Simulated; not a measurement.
## Property card for MgCu4Sn

Computed with an electronic-structure code, DFT PBE, scalar-relativistic, plane waves, PAW.

Plane waves to 420 eV, a k mesh through Γ of 10×10×10 on the computed 6-atom cell and Gaussian smearing (0.10 eV); no spin polarisation.

The structure is relaxed at this level of theory with its symmetry kept. Whether it is the stable form of this composition wasn't checked.

```
CELL_PARAMETERS angstrom
0.00000 3.54199 3.54199
3.54199 0.00000 3.54199
3.54199 3.54199 0.00000
ATOMIC_POSITIONS crystal
Mg 0.75000 0.75000 0.75000
Cu 0.37549 0.87353 0.37549
Cu 0.37549 0.37549 0.87353
Cu 0.37549 0.37549 0.37549
Cu 0.87353 0.37549 0.37549
Sn 0.00000 0.00000 0.00000
```

(1) Formation energy from the elements' standard states (uncorrected)?

(2) Density of states at the Fermi level?

(3) Löwdin character within 0.5 eV of the Fermi level?

(4) Bulk modulus?

(5) Its pressure derivative?

(6) Bader charges (e)?

## Answers

(1) -0.128 eV/atom.

(2) 0.87 states/eV per cell.

(3) Sn 5p 34 %, Cu 3d 24 %, Cu 4s 15 %, Mg 3s 8 %, unprojected 18 %.

(4) 100 GPa.

(5) 5.0.

(6) Mg (1 in the cell) 1.56, Cu (4 in the cell) -0.35, Sn (1 in the cell) -0.14.

Run times: 12 of the runs behind this took 5.3 s to 2.6 min of wall time each (median 43 s), on one thread of Arm Neoverse V2 (where recorded). Of these: PBE relaxation (7 runs), 40 to 49 s each; PBE cell relaxation, 2.6 min. The times give a sense of scale, and aren't a controlled comparison. Some hosts were shared, so the times are rough. The program was a development build.
